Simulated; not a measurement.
The system is Te2Pd.

```
Te Pd
1.0
     4.02800    0.00000    0.00000
    -2.01400    3.48835    0.00000
     0.00000    0.00000    5.11800
Te Pd
2 1
Direct
  0.33333 0.66667 0.25000
  0.66667 0.33333 0.75000
  0.00000 0.00000 0.00000
```

| Quantity | Value |
| --- | --- |
| Program | unnamed code |
| Task | relaxation of cell and atoms |
| Functional | RPBE |
| Dispersion | D4 |
| Potentials or basis | built-in PAW |
| Cutoff | 420 eV (not typed: the program's choice for these potentials) |
| k mesh | 8 × 8 × 5 |
| Occupations | fermi-dirac, width 0.05 eV |
| Spin | no spin polarisation |

At the start: volume 23.97 Å³/atom.

Q: How do energy, volume and symmetry change on relaxing?

A: It ends after 6 steps and the volume is 23.45 Å³/atom (-2.2 %); space group P-3m1 (No. 164, to 0.05 Å).

The path:
```tsv
step	energy change (eV)	largest force (eV/Å)	volume (Å³)
1	0.0000	1.1464	71.91
2	-0.0907	0.6242	71.71
3	-0.1402	0.0415	70.91
4	-0.1418	0.0084	70.16
5	-0.1418	0.0012	70.34
6	-0.1414	0.0012	70.34
```

Final structure:
```yaml
crystal:
  lattice:
    - [4.02575, 0.00000, 0.00000]
    - [-2.01287, 3.48640, 0.00000]
    - [0.00000, 0.00000, 5.01161]
  atoms:
    - { symbol: Te, position: [0.33333, 0.66667, 0.27620] }
    - { symbol: Te, position: [0.66667, 0.33333, 0.72380] }
    - { symbol: Pd, position: [0.00000, 0.00000, 0.00000] }
```

Caveat: the plane-wave basis is chosen anew once the cell has moved, so the energies of steps on either side of that aren't comparable; pairwise dispersion overbinds metals, which lowers pressure and volume; the PAW data sets come from PBE, with cores solved anew for the run's functional, which leaves a small shift of forces and pressure.

The RPBE+D4 cell relaxation behind this (3 atoms in its input) took 14 s on 2 threads of Arm Neoverse V2, with a peak memory of 0.39 GiB. The command was `dft run input.yaml --threads 2 --pin off --max-ram 5632MiB --backend cpu --events-out ev --progress --plain --runs-dir out`. The host was shared, and the program was a development build.
